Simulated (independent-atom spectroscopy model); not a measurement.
Simulated for a thin foil from relativistic binary-encounter-Bethe cross sections with tabulated yields, Coster-Kronig feeding and branching; no absorption or detector response. Only a fixed set of main lines is modelled (Kα, Kβ; from Sc Lℓ, Lη, Lα, Lβ1-4,6,15, Lγ1-3; from Gd Mα and Mβ, which are rough), and Siegbahn partners within 80 eV are merged at their weighted mean. Lines under 0.5 % are left out. Conditions: 60 keV beam, spectrum up to 10 keV.

Q: Every element of the compound shows at least one peak. Which elements are present, and in what ratio?

| energy (keV) | relative intensity |
| --- | --- |
| 0.183 | 31.7 |
| 0.743 | 3.4 |
| 0.760 | 0.86 |
| 0.851 | 45.5 |
| 0.868 | 12.5 |
| 0.940 | 2.4 |
| 2.016 | 3.8 |
| 2.120 | 1.1 |
| 2.293 | 100.0 |
| 2.395 | 35.9 |
| 2.458 | 0.65 |
| 2.467 | 7.9 |
| 2.518 | 3.4 |
| 2.623 | 1.2 |
| 2.831 | 1.2 |
| 7.472 | 36.6 |
| 8.265 | 5.0 |

In this model the signal per atom, relative to the largest, is 0.317 for the peak at 0.183, 0.909 for the peak at 0.851, 1.00 for the peak at 2.293.

A: NiB₂Mo₂. Assignments: 0.183 B Kα1,2, 0.743 Ni Lℓ, 0.760 Ni Lη, 0.851 Ni Lα1,2, 0.868 Ni Lβ1, 0.940 Ni Lβ3,4, 2.016 Mo Lℓ, 2.120 Mo Lη, 2.293 Mo Lα1,2, 2.395 Mo Lβ1, 2.458 Mo Lβ6, 2.467 Mo Lβ3,4, 2.518 Mo Lβ2,15, 2.623 Mo Lγ1, 2.831 Mo Lγ2,3, 7.472 Ni Kα1,2, 8.265 Ni Kβ1,3. Intensity over signal per atom gives B 31.7/0.317 ≈ 100, Ni 45.5/0.909 ≈ 50, Mo 100.0/1.00 ≈ 100, in the ratio 2 : 1 : 2.
